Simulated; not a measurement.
# YAlCu: further runs on the relaxed cell

An exercise on one series of results from a longer session: the logs are not shown, and one member is left open.

Program: an electronic-structure code. Level of theory: DFT PBE, scalar-relativistic, plane waves, PAW. These are calculated values, not measurements.

## The starting structure

It takes space group P-62m (No. 189, hexagonal). The conventional cell has a = 7.053 Å, b = 7.053 Å, c = 4.023 Å, α = 90.00°, β = 90.00°, γ = 120.00°. Y (site symmetry m2m) has 5 Cu at 2.92 to 2.93 Å and 6 Al at 3.18 to 3.24 Å as nearest neighbours. Al (site symmetry m2m) is surrounded by 4 Cu at 2.61 to 2.76 Å and 2 Al at 2.88 Å. Cu (site symmetry -6) has 3 Al at 2.76 Å and 6 Y at 2.93 Å as nearest neighbours. Cu (site symmetry -62m) has 6 Al at 2.61 Å and 3 Y at 2.92 Å as nearest neighbours.

Coordinates:

```xyz
9
Lattice="7.0530 0.0000 0.0000 -3.5265 6.1081 0.0000 0.0000 0.0000 4.0229" Properties=species:S:1:pos:R:3 pbc="T T T"
Y    -1.4607    2.5301    2.0115
Y     2.0658    3.5780    2.0115
Y     2.9215    0.0000    2.0115
Al   -2.6948    4.6676    0.0000
Al    0.8317    1.4405    0.0000
Al    5.3897    0.0000    0.0000
Cu    0.0000    4.0721    0.0000
Cu    3.5265    2.0360    0.0000
Cu    0.0000    0.0000    2.0115
```

It goes back to an entry of the Materials Project.

It is the result of an earlier relaxation at this level (volume 19.26 Å³/atom; gap on the mesh: none (metal)).

The first run:

Input file input.yaml:

```yaml
crystal:
  lattice:
    - [7.0530462884, 0.0, 0.0]
    - [-3.5265231442, 6.1081172599, 0.0]
    - [0.0, 0.0, 4.0229057457]
  atoms:
    - { symbol: "Y", position: [0.0, 0.4142160135, 0.5] }
    - { symbol: "Y", position: [0.5857839865, 0.5857839865, 0.5] }
    - { symbol: "Y", position: [0.4142160135, 0.0, 0.5] }
    - { symbol: Al, position: [0.0, 0.7641602364, 0.0] }
    - { symbol: Al, position: [0.2358397636, 0.2358397636, 0.0] }
    - { symbol: Al, position: [0.7641602364, 0.0, 0.0] }
    - { symbol: Cu, position: [0.3333333333, 0.6666666667, 0.0] }
    - { symbol: Cu, position: [0.6666666667, 0.3333333333, 0.0] }
    - { symbol: Cu, position: [0.0, 0.0, 0.5] }
basis:
  ecutwfc: 420
kpoints:
  mp_grid: { grid: [6, 6, 10] }
hamiltonian:
  xc: pbesol
scf:
  occupations: { method: gaussian, width: 0.1 }
output:
  forces: true
  stress: true
  eigenvalues: true
relax:
  adjacent_minimum: "off"
  f_tol: 0.005
  max_steps: 50
  cell: { stress_tol: 0.05 }
```

The run is started by

```sh
dft run input.yaml --threads 4 --pin off --max-ram 10240MiB --backend cpu --events-out ev --progress --plain --runs-dir out
```

Among the steps run: Relaxing with PBEsol; The cell under PBE+D3(BJ); The cell under LDA; The cell under r2SCAN.

One table of the session follows, with a row left open; its other results are not shown here.

It belongs to the step «One structure, several functionals». 

| functional | a (Å) | b (Å) | c (Å) | volume (Å³/atom) |
| --- | --- | --- | --- | --- |
| PBE | 7.053 | 7.053 | 4.023 | 19.26 |
| PBEsol | ? | ? | ? | ? |
| PBE+D3(BJ) | 6.950 | 6.950 | 3.973 | 18.47 |
| LDA | 6.902 | 6.902 | 3.914 | 17.94 |
| r2SCAN | 7.021 | 7.021 | 4.009 | 19.02 |

Estimate the missing values for PBEsol.

As computed: a (Å): 6.969; b (Å): 6.969; c (Å): 3.965; volume (Å³/atom): 18.53. In the column «a (Å)» it lies between PBE+D3(BJ) (6.950) and r2SCAN (7.021).

Wall times with 9 atoms in the input, where recorded: PBE+D3(BJ) cell relaxation, 94 s; LDA cell relaxation, 2.1 min; PBEsol cell relaxation, 2.1 min; PBE cell relaxation, 2.2 min; r2SCAN cell relaxation, 3.5 min. They ran on 4 threads of AMD EPYC 7R43 (Zen 3). The times give a sense of scale, and aren't a controlled comparison. The hosts were shared, so the times are rough. The program was a development build.
